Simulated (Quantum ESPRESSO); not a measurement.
GdS under changes of volume

One of the cells (21.849 Å³/atom); the others are scaled copies at fixed shape and fractional positions:

```
Gd S
1.0
     0.00000    2.79560    2.79560
     2.79560    0.00000    2.79560
     2.79560    2.79560    0.00000
Gd S
1 1
Cartesian
  0.0000 0.0000 0.0000
  2.7956 2.7956 2.7956
```

The cell comes from a database or a generator and needn't be the stable form of this composition.

* Program: Quantum ESPRESSO 7.5
* Functional: PBE
* Potentials or basis: SSSP 1.3 efficiency PBE
* Cutoff: 748 eV
* Density cutoff: 5987 eV
* k mesh: 8 × 8 × 8
* Occupations: fermi-dirac, width 0.05 eV
* Spin: collinear spin, ferromagnetic start
* Starting moments: [7.0, 0.0] μB

```csv
volume (Å³/atom),energy over the lowest point (meV/atom),pressure (GPa)
20.538,30.65,7.0
20.975,14.68,4.7
21.412,?,?
21.849,0.00,0.8
22.286,0.13,-0.8
22.723,4.54,-2.3
23.160,12.80,-3.6
```

Q: What does the run at 21.412 Å³/atom give?

A: Energy over the lowest point 4.67 meV/atom; pressure 2.7 GPa.

Worked out: A Birch-Murnaghan fit of order 3 (a polynomial in V^(-2/3)) to the other rows has its minimum at 22.05 Å³/atom with B0 = V·E''(V) = 84 GPa and B' = 4.5. It gives 4.67 meV/atom at 21.412 Å³/atom, against the run's 4.67, and -dE/dV = 2.7 GPa, against 2.7.

Energies are extrapolated to zero smearing.

Caveats: a cell with one magnetic atom can't hold antiferromagnetic order, which such compounds often take; without U or exact exchange the f levels are misplaced, which can shift volumes.

Cost: 7 timed runs behind this (PBE single point; inputs of 2 atoms) took 1.7 to 1.9 min of wall time each (median 1.7 min), on one thread of Intel Xeon Platinum 8488C (Sapphire Rapids). Launch command: `OMP_NUM_THREADS=1 pw.x -in pw.in > pw.out`. The hosts were shared with other jobs, which can slow a run.
